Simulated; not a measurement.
# Clamped-ion strain scan in BP

Computed with DFT PBE, scalar-relativistic, plane waves, PAW. Settings: plane waves to 420 eV, k-mesh 10×10×10 (Γ-centred), Gaussian smearing 0.05 eV. No spin polarisation. Energies are free energies at this smearing, counted from the undisturbed cell; pressure is positive in compression.

Reference structure (as given, not relaxed at this level; it stands at 1.1 GPa):

```
CELL_PARAMETERS angstrom
0.00000 2.26900 2.26900
2.26900 0.00000 2.26900
2.26900 2.26900 0.00000
ATOMIC_POSITIONS crystal
B 0.00000 0.00000 0.00000
P 0.75000 0.75000 0.75000
```

The cell is strained by ε times the Voigt pattern (1, 1, 0, 0, 0, 0) (xx, yy, zz, yz, xz, xy; engineering shear) with fractional coordinates fixed.

**Question.** Over the sampled range (-0.1500 to 0.1500), is the undisturbed cell the lowest point?

**Answer.** Yes, every other sampled point lies higher.

**Question.** Which end lies higher in energy, -0.1500 or +0.1500?

**Answer.** -0.1500: 963.6 against 483.4.

**Question.** Does the gap on the k-mesh survive along the scan?

**Answer.** It is 1.24 eV in the undisturbed cell and reads zero at ε = -0.1500, -0.1125, 0.1312, 0.1500. Where the gap reads zero the k-mesh, chosen for the insulator, is on the coarse side.

The scan:

```csv
ε,ΔE (meV/atom)
-0.1500,963.6
-0.1125,508.6
-0.0750,213.9
-0.0375,52.8
0.0000,0.0
0.0375,33.8
0.0750,135.6
0.1125,289.9
0.1312,382.2
0.1500,483.4
```

Run times: 10 of the runs behind this (PBE single point; inputs of 2 atoms) took 1.5 to 6.8 s of wall time each (median 5.1 s), on one thread of Arm Neoverse V2 or Intel Xeon at 2.5 GHz (Skylake/Cascade Lake). Launch command: `dft run input.yaml --threads 1 --pin off --max-ram 2560MiB --backend cpu --events-out ev --progress --plain --runs-dir out`. The hosts were shared, so the times are rough. The program was a development build.
